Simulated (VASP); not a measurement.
# Na2S (Fm-3m) in VASP: settings compared

One crystal, Na2S, is run at these levels: PBEsol, PBEsol+ULG; tasks: single point, relaxation of the atoms.

Program: VASP 6.6.1. These are calculated values, not measurements. Logs are shortened: lines on timing, memory, paths and dates and some standing lists are left out, and cuts for length are marked.

**1. The structure**

The structure is cubic, space group Fm-3m (No. 225). The conventional cell has a = 6.547 Å, b = 6.547 Å, c = 6.547 Å, α = 90.00°, β = 90.00°, γ = 90.00°. Around S (site symmetry m-3m) lie 8 Na at 2.83 Å. Around Na (site symmetry -43m) lie 4 S at 2.83 Å.

**2. Single point, PBEsol**

INCAR

```
PREC = Accurate ; ENCUT = 500
EDIFF = 1E-6 ; ISMEAR = 0
SIGMA = 0.1 ; LREAL = F
LASPH = T ; NELM = 80
ALGO = Normal ; ISIF = 2
LWAVE = F ; LCHARG = T
GGA = PS ; LELF = T
LVHAR = T ; NBANDS = 11
```

KPOINTS

```
Automatic mesh
0
Gamma
  7 7 7
```

POSCAR

```
Na2S
1.0
    0.0000000000      3.2735000000      3.2735000000
    3.2735000000      0.0000000000      3.2735000000
    3.2735000000      3.2735000000      0.0000000000
S Na
1 2
Cartesian
    0.0000000000      0.0000000000      0.0000000000
    4.9102500000      4.9102500000      4.9102500000
    1.6367500000      1.6367500000      1.6367500000
```

Potentials or basis: VASP PAW PBE potentials, release 64 (S, Na).

On the command line:

```
> cat potpaw_PBE.64/S/POTCAR potpaw_PBE.64/Na/POTCAR > POTCAR
> mpirun -np 1 vasp_std > vasp.out
```

OUTCAR:

```text
PREC = Accurate
   ENCUT = 500
   EDIFF = 1E-6
   ISMEAR = 0
   LREAL = F
   LASPH = T
   NELM = 80
   ISIF = 2
   GGA = PS

 ion  position               nearest neighbor table
   1  0.000  0.000  0.000-   2 2.83   2 2.83   2 2.83   3 2.83   3 2.83   3 2.83   3 2.83   2 2.83

   2  0.750  0.750  0.750-   1 2.83   1 2.83   1 2.83   1 2.83   3 3.27   3 3.27   3 3.27   3 3.27
                             3 3.27   3 3.27
   3  0.250  0.250  0.250-   1 2.83   1 2.83   1 2.83   1 2.83   2 3.27   2 3.27   2 3.27   2 3.27
                             2 3.27   2 3.27

  LATTYP: Found a face centered cubic cell.
 ALAT       =     6.5470000000

  Lattice vectors:

 A1 = (   0.0000000000,   3.2735000000,   3.2735000000)
 A2 = (   3.2735000000,   0.0000000000,   3.2735000000)
 A3 = (   3.2735000000,   3.2735000000,   0.0000000000)

Analysis of symmetry for initial positions (statically):
=====================================================================
 Subroutine PRICEL returns:
 Original cell was already a primitive cell.

 Routine SETGRP: Setting up the symmetry group for a
 face centered cubic supercell.

 Subroutine GETGRP returns: Found 48 space group operations
 (whereof 48 operations were pure point group operations)
 out of a pool of 48 trial point group operations.

The static configuration has the point symmetry O_h .

Analysis of symmetry for dynamics (positions and initial velocities):
=====================================================================
 Subroutine PRICEL returns:
 Original cell was already a primitive cell.

 Routine SETGRP: Setting up the symmetry group for a
 face centered cubic supercell.

 Subroutine GETGRP returns: Found 48 space group operations
 (whereof 48 operations were pure point group operations)
 out of a pool of 48 trial point group operations.

The dynamic configuration has the point symmetry O_h .

 Subroutine INISYM returns: Found 48 space group operations
 (whereof 48 operations are pure point group operations),
 and found     1 'primitive' translations

----------------------------------------------------------------------------------------

                                     Primitive cell

  volume of cell :      70.1564

[... 84 lines left out ...]
   NELM   =     80;   NELMIN=  2; NELMDL= -5     # of ELM steps
   EDIFF  = 0.1E-05   stopping-criterion for ELM
   LREAL  =      F    real-space projection
[... 7 lines left out ...]
   TEBEG  =    0.0;   TEEND  =   0.0 temperature during run
   PSTRESS=    0.0 pullay stress
   NELECT =       8.0000    total number of electrons
   NUPDOWN=      -1.0000    fix difference up-down
   EMIN   =  10.00;   EMAX   =-10.00  energy-range for DOS
   EFERMI =   0.00;   METHOD = LEGACY
   ISMEAR =     0;   SIGMA  =   0.10  broadening in eV -4-tet -1-fermi 0-gaus
   EFERMI_NEDOS =   21; number of points for ismear=-14 and -15
   IALGO  =     38    algorithm
   IMIX   =      4    mixing-type and parameters
     AMIX     =   0.40;   BMIX     =  1.00
     AMIX_MAG =   1.60;   BMIX_MAG =  1.00
  volume/ion in A,a.u.               =      23.39       157.81
  Fermi-wavevector in a.u.,A,eV,Ry     =   0.793870  1.500196  8.574784  0.630229
  Thomas-Fermi vector in A             =   1.899890
   LORBIT       =      0    0 simple, 1 ext, 2 COOP (PROOUT), +10 PAW based schemes
   GGA     = PS    functional components
   LHFCALC =     F    Hartree Fock is set to
   AEXX    =    0.0000 exact exchange contribution
   IVDW    =     0    specifies the selected vdW correction
   LEPSILON=     F    determine dielectric tensor
   LRPA    =     F    only Hartree local field effects (RPA)
 non-spin polarized calculation
 Gauss-broadening in eV      SIGMA  =   0.10
  energy-cutoff  :      500.00
  volume of cell :       70.16
 maximum number of plane-waves:      1807
 NGX is ok and might be reduce to    36
   NGX = 17   NGY = 17   NGZ = 17

 number of electron       7.9999999 magnetization

 Free energy of the ion-electron system (eV)
  ---------------------------------------------------
  ext. energy  EPLUGINS =         0.00000000
  ---------------------------------------------------
  free energy    TOTEN  =       -10.43882193 eV

  energy without entropy =      -10.43882193  energy(sigma->0) =      -10.43882193

 E-fermi :   0.8150     XC(G=0):  -7.7081

 val. band max:        0.3617260385   @ k =   0.0000   0.0000   0.0000
 cond. band min:       2.7191640584   @ k =   0.0000   0.0000   0.0000
 fundamental gap:      2.3574380199
 Fermi energy:         0.8150007828

 k-point     1 :       0.0000    0.0000    0.0000
  band No.  band energies     occupation
      1      -9.7575      2.00000
      2       0.3617      2.00000
      3       0.3617      2.00000
      4       0.3617      2.00000
      5       2.7192      0.00000
      6       8.0034      0.00000
      7       8.0034      0.00000
      8       8.0034      0.00000
      9       9.6414      0.00000
     10       9.6414      0.00000
     11      11.3948      0.00000
[... 253 lines left out ...]
 k-point    20 :      -0.2857    0.4286    0.1429
  band No.  band energies     occupation
      1      -9.4631      2.00000
      2      -0.7497      2.00000
      3      -0.6810      2.00000
      4      -0.1238      2.00000
      5       5.0438      0.00000
      6       6.8882      0.00000
      7       7.7743      0.00000
      8       8.0438      0.00000
      9      10.1109      0.00000
     10      10.7190      0.00000
     11      12.8161      0.00000

------------------------ aborting loop because EDIFF is reached ----------------------------------------

  FORCE on cell =-STRESS in cart. coord.  units (eV):
  Direction    XX          YY          ZZ          XY          YZ          ZX
  --------------------------------------------------------------------------------------
  -------------------------------------------------------------------------------------
  Total       -0.4360608     -0.4360608     -0.4360608     -0.0000000      0.0000000     -0.0000000
  in kB       -9.9584230     -9.9584230     -9.9584230     -0.0000000      0.0000000     -0.0000000
  external PRESSURE =      -9.9584230 kB  Pullay stress =       0.0000000 kB

 VOLUME and BASIS-vectors are now :
 -----------------------------------------------------------------------------
  energy-cutoff  :      500.00
  volume of cell :       70.16
      direct lattice vectors                 reciprocal lattice vectors
     0.000000000  3.273500000  3.273500000    -0.152741714  0.152741714  0.152741714
     3.273500000  0.000000000  3.273500000     0.152741714 -0.152741714  0.152741714
     3.273500000  3.273500000  0.000000000     0.152741714  0.152741714 -0.152741714

 POSITION                                       TOTAL-FORCE (eV/Angst)
 -----------------------------------------------------------------------------------
      0.00000      0.00000      0.00000         0.000000     -0.000000      0.000000
      4.91025      4.91025      4.91025        -0.000000      0.000000     -0.000000
      1.63675      1.63675      1.63675         0.000000      0.000000      0.000000
 -----------------------------------------------------------------------------------
    total drift:                               -0.000000      0.000000     -0.000000

  FREE ENERGIE OF THE ION-ELECTRON SYSTEM (eV)
  ---------------------------------------------------
  free  energy   TOTEN  =       -10.4388219254 eV

  energy  without entropy=      -10.4388219254  energy(sigma->0) =      -10.43882193
```

OSZICAR:

```text
N       E                     dE             d eps       ncg     rms          rms(c)
DAV:   1     0.216121508104E+02    0.21612E+02   -0.24640E+03   440   0.496E+02
DAV:   2    -0.735269451017E+01   -0.28965E+02   -0.27017E+02   511   0.791E+01
DAV:   3    -0.111316373628E+02   -0.37789E+01   -0.37647E+01   544   0.308E+01
DAV:   4    -0.112172043608E+02   -0.85567E-01   -0.85538E-01   544   0.532E+00
DAV:   5    -0.112189721032E+02   -0.17677E-02   -0.17677E-02   597   0.740E-01    0.339E+00
DAV:   6    -0.104947394500E+02    0.72423E+00   -0.21073E+00   516   0.470E+00    0.233E+00
DAV:   7    -0.104387030899E+02    0.56036E-01   -0.27146E-01   608   0.187E+00    0.177E+00
DAV:   8    -0.104399052360E+02   -0.12021E-02   -0.27159E-02   482   0.102E+00    0.100E+00
DAV:   9    -0.104386035368E+02    0.13017E-02   -0.18302E-03   517   0.201E-01    0.646E-01
DAV:  10    -0.104388117000E+02   -0.20816E-03   -0.31384E-03   473   0.217E-01    0.172E-01
DAV:  11    -0.104388384572E+02   -0.26757E-04   -0.57062E-05   518   0.387E-02    0.174E-01
DAV:  12    -0.104388225623E+02    0.15895E-04   -0.72854E-05   512   0.347E-02    0.264E-02
DAV:  13    -0.104388219254E+02    0.63689E-06   -0.76033E-06   512   0.102E-02
   1 F= -.10438822E+02 E0= -.10438822E+02  d E =-.101010E-11
```

Wall time 11 s (1 thread of Intel Xeon 6975P-C (Granite Rapids), shared host); peak memory 0.18 GiB.

Results:

| Quantity | Value |
| --- | --- |
| Free energy | -10.4388 eV |
| Pressure | -1.0 GPa |
| Band gap on the k mesh | 2.36 eV, direct |

Levels at points of the mesh, in eV from the valence-band top:
```csv
k point,band 1,band 2,band 3,band 4,band 5,band 6,band 7,band 8,band 9
"(0.00, 0.00, 0.00)",-10.12,0.00,0.00,0.00,2.36,7.64,7.64,7.64,9.28
```

Caveat: the PAW data sets were made with another functional, which shifts forces and pressure a little.

**3. Single point, PBEsol**

run.py

```python
from ase.calculators.vasp import Vasp
from ase.dft.bandgap import bandgap
from ase.io import read

atoms = read('POSCAR')
calc = Vasp(
    directory='calc',
    xc='pbesol',
    pp='PBE',
    setups='minimal',
    prec='Accurate',
    encut=500,
    ediff=1e-06,
    ismear=0,
    sigma=0.1,
    lreal=False,
    lasph=True,
    nelm=80,
    algo='Normal',
    isif=2,
    lwave=False,
    lcharg=False,
    kpts=[7, 7, 7],
    gamma=True,
)
atoms.calc = calc

print('energy (eV):', atoms.get_potential_energy())
print('free energy (eV):', atoms.get_potential_energy(force_consistent=True))
print('forces (eV/A):')
print(atoms.get_forces())
print('stress (eV/A^3, Voigt):', atoms.get_stress())
print('Fermi level (eV):', calc.get_fermi_level())
gap, top, bottom = bandgap(calc)
print('band gap (eV):', gap, 'from (spin, k, band)', top, 'to', bottom)
```

POSCAR

```
Na2S
1.0
    0.0000000000      3.2735000000      3.2735000000
    3.2735000000      0.0000000000      3.2735000000
    3.2735000000      3.2735000000      0.0000000000
S Na
1 2
Direct
    0.0000000000      0.0000000000      0.0000000000
    0.7500000000      0.7500000000      0.7500000000
    0.2500000000      0.2500000000      0.2500000000
```

Potentials or basis: VASP PAW PBE potentials, release 64 (S, Na).

On the command line:

```
> python run.py
```

Run time: 9.7 s. Hardware: 1 thread of Intel Xeon 6975P-C (Granite Rapids), shared host; peak memory 0.19 GiB.

It converged, with:

```
Free energy            : -10.4388 eV
Pressure               : -1.0 GPa
Band gap on the k mesh : 2.36 eV, direct
```

Levels at points of the mesh, in eV from the valence-band top:
| k point | band 2 | band 3 | band 4 | band 5 | band 6 | band 7 |
| --- | --- | --- | --- | --- | --- | --- |
| (0.00, 0.00, 0.00) | 0.00 | 0.00 | 0.00 | 2.36 | 7.64 | 7.64 |

Caveat: the PAW data sets were made with another functional, which shifts forces and pressure a little.

**4. Relaxation of the atoms, PBEsol+ULG (cell strained at random at fixed volume)**

run.py

```python
from ase.calculators.vasp import Vasp
from ase.io import read

atoms = read('POSCAR')
calc = Vasp(
    directory='calc',
    xc='pbesol',
    pp='PBE',
    setups={'base': 'minimal', 'S': '_h', 'Na': '_pv'},
    prec='Accurate',
    encut=900,
    ediff=1e-06,
    ismear=-1,
    sigma=0.02,
    lreal=False,
    lasph=True,
    nelm=100,
    algo='Normal',
    isif=2,
    lwave=False,
    lcharg=False,
    ivdw=3,
    ibrion=2,
    nsw=40,
    ediffg=-0.01,
    kpts=[7, 7, 7],
    gamma=True,
)
atoms.calc = calc

print('energy (eV):', atoms.get_potential_energy())
print('free energy (eV):', atoms.get_potential_energy(force_consistent=True))
print('forces (eV/A):')
print(atoms.get_forces())
print('stress (eV/A^3, Voigt):', atoms.get_stress())
print('Fermi level (eV):', calc.get_fermi_level())
print('cell (A, degrees):', atoms.cell.cellpar())
print('volume (A^3):', atoms.get_volume())
print('scaled positions:')
print(atoms.get_scaled_positions())
```

POSCAR

```
Na2S
1.0
    0.0195800000      3.1491510000      3.2241370000
    3.2998120000     -0.1339620000      3.3776790000
    3.2161590000      3.2190400000     -0.0503090000
S Na
1 2
Direct
    0.0000000000      0.0000000000      0.0000000000
    0.7500000000      0.7500000000      0.7500000000
    0.2500000000      0.2500000000      0.2500000000
```

Potentials or basis: VASP PAW PBE potentials, release 64 (S_h, Na_pv).

On the command line:

```
> python run.py
```

The program printed:

```text
energy (eV): -10.46060822
free energy (eV): -10.46060822
forces (eV/A):
[[ 0.          0.          0.        ]
 [-0.00015229  0.00106292 -0.00399231]
 [ 0.00015229 -0.00106292  0.00399231]]
stress (eV/A^3, Voigt): [ 0.00291379  0.00323924  0.00873636 -0.00660259  0.00325061 -0.00202017]
Fermi level (eV): 0.81695994
cell (A, degrees): [ 4.50694961  4.72392003  4.55065141 62.24310792 60.69681179 60.34864183]
volume (A^3): 70.15635211739888
scaled positions:
[[0.         0.         0.        ]
 [0.7549209  0.74502322 0.7477172 ]
 [0.2450791  0.25497678 0.2522828 ]]
```

OUTCAR:

```text
ENCUT = 900.000000
   EDIFF = 1.00e-06
   EDIFFG = -1.00e-02
   GGA = PS
   PREC = Accurate
   IBRION = 2
   ISIF = 2
   ISMEAR = -1
   NELM = 100
   NSW = 40
   IVDW = 3
   LASPH = .TRUE.
   LREAL = .FALSE.
  IVDW =   3

 ion  position               nearest neighbor table
   1  0.000  0.000  0.000-
   2  0.750  0.750  0.750-
   3  0.250  0.250  0.250-

  Warning from LATTYP: Got some problem with cell dimensions!
  Tried to take original basis but could not verify dimensions!
  LATTYP: Found a triclinic cell.
 ALAT       =     4.5069496105
 B/A-ratio  =     1.0096965355
[... 380 lines left out ...]
  band No.  band energies     occupation
      1     -21.8155      2.00000
      2     -21.8107      2.00000
      3     -21.7925      2.00000
      4     -21.7527      2.00000
      5     -21.7521      2.00000
      6     -21.7502      2.00000
      7      -9.8487      2.00000
      8       0.1780      2.00000
      9       0.3072      2.00000
     10       0.3534      2.00000
     11       2.6080      0.00000
     12       7.5042      0.00000
     13       8.0144      0.00000
     14       8.2880      0.00000
[... 377 lines left out ...]
      1     -21.8153      2.00000
      2     -21.8099      2.00000
      3     -21.8072      2.00000
      4     -21.7611      2.00000
      5     -21.7581      2.00000
      6     -21.7407      2.00000
      7      -9.5560      2.00000
      8      -1.0608      2.00000
      9      -0.5781      2.00000
     10       0.0482      2.00000
     11       4.9889      0.00000
     12       6.5944      0.00000
     13       7.6810      0.00000
     14       8.6580      0.00000

 [... further k-points ...]

------------------------ aborting loop because EDIFF is reached ----------------------------------------

  ULGs method for vdW energy calculation

  Number of pair interactions contributing to vdW energy:   44761
[... 28 lines left out ...]
  FREE ENERGIE OF THE ION-ELECTRON SYSTEM (eV)
  ---------------------------------------------------
  free  energy   TOTEN  =       -10.4606082211 eV

  energy  without entropy=      -10.4606082211  energy(sigma->0) =      -10.46060822

 reached required accuracy - stopping structural energy minimisation
```

INCAR:

```text
ENCUT = 900.000000
SIGMA = 0.020000
EDIFF = 1.00e-06
EDIFFG = -1.00e-02
ALGO = Normal
GGA = PS
PREC = Accurate
IBRION = 2
ISIF = 2
ISMEAR = -1
NELM = 100
NSW = 40
IVDW = 3
LASPH = .TRUE.
LCHARG = .FALSE.
LWAVE = .FALSE.
LREAL = .FALSE.
```

Wall time 7.5 min (1 thread of Intel Xeon 6975P-C (Granite Rapids), shared host); peak memory 0.56 GiB.

Results:

```yaml
Free_energy: -10.4606 eV
Energy_gained_by_relaxing: 0.6 meV/atom
Ionic_steps: 5
Pressure_after_relaxing: -0.8 GPa
Largest_force_after_relaxing: 0.004 eV/Å
Band_gap_on_the_k_mesh: 2.25 eV, direct
Dispersion_energy_per_atom: -0.035 eV
```

Forces on the atoms (eV/Å):
```
S    0.000  0.000  0.000
Na   0.000  0.001 -0.004
Na   0.000 -0.001  0.004
```

Step by step:
| step | energy change (eV) | largest force (eV/Å) | pressure (GPa) |
| --- | --- | --- | --- |
| 1 | 0.0000 | 0.0756 | -0.70 |
| 2 | -0.0005 | 0.0640 | -0.70 |
| 3 | -0.0016 | 0.0317 | -0.76 |
| 4 | -0.0016 | 0.0337 | -0.79 |
| 5 | -0.0019 | 0.0041 | -0.80 |

Final structure:
```yaml
crystal:
  lattice:
    - [0.01958, 3.14915, 3.22414]
    - [3.29981, -0.13396, 3.37768]
    - [3.21616, 3.21904, -0.05031]
  atoms:
    - { symbol: S, position: [0.00000, 0.00000, 0.00000] }
    - { symbol: Na, position: [0.75492, 0.74502, 0.74772] }
    - { symbol: Na, position: [0.24508, 0.25498, 0.25228] }
```

Levels at points of the mesh, in eV from the valence-band top:
```tsv
k point	band 6	band 7	band 8	band 9	band 10	band 11	band 12	band 13	band 14
(0.00, 0.00, 0.00)	-22.10	-10.20	-0.18	-0.05	0.00	2.25	7.15	7.66	7.93
```

Caveat: the PAW data sets were made with another functional, which shifts forces and pressure a little.

**5. The reference run**

An earlier run on the cell as given: functional PBE; potentials or basis VASP PAW PBE potentials, release 64 (S, Na_pv); cutoff 520 eV; k mesh 7 × 7 × 7; occupations fermi-dirac, width 0.05 eV; no spin polarisation.

* Pressure: 0.3 GPa
* Band gap on the k mesh: 2.48 eV, direct

**6. The runs side by side**

```tsv
task	level	potentials or basis	cell	cutoff (eV)	smearing	optimiser	gap on the mesh (eV)	pressure (GPa)
single point	PBEsol	VASP PAW PBE potentials, release 64 (S, Na)	as given	500	gaussian 0.1 eV	-	2.36	-1.0
relaxation of the atoms	PBEsol+ULG	VASP PAW PBE potentials, release 64 (S_h, Na_pv)	atoms relaxed from: cell strained at random at fixed volume	900	fermi-dirac 0.02 eV	vasp	2.25	-0.8
single point	PBE	VASP PAW PBE potentials, release 64 (S, Na_pv)	as given	520	fermi-dirac 0.05 eV	-	2.48	0.3
```

Alike in all rows: no spin polarisation; k mesh 7 × 7 × 7.

Caveats: the PAW data sets were made with another functional, which shifts forces and pressure a little (some runs).

Absolute energies hang on the potentials; compare differences alone.
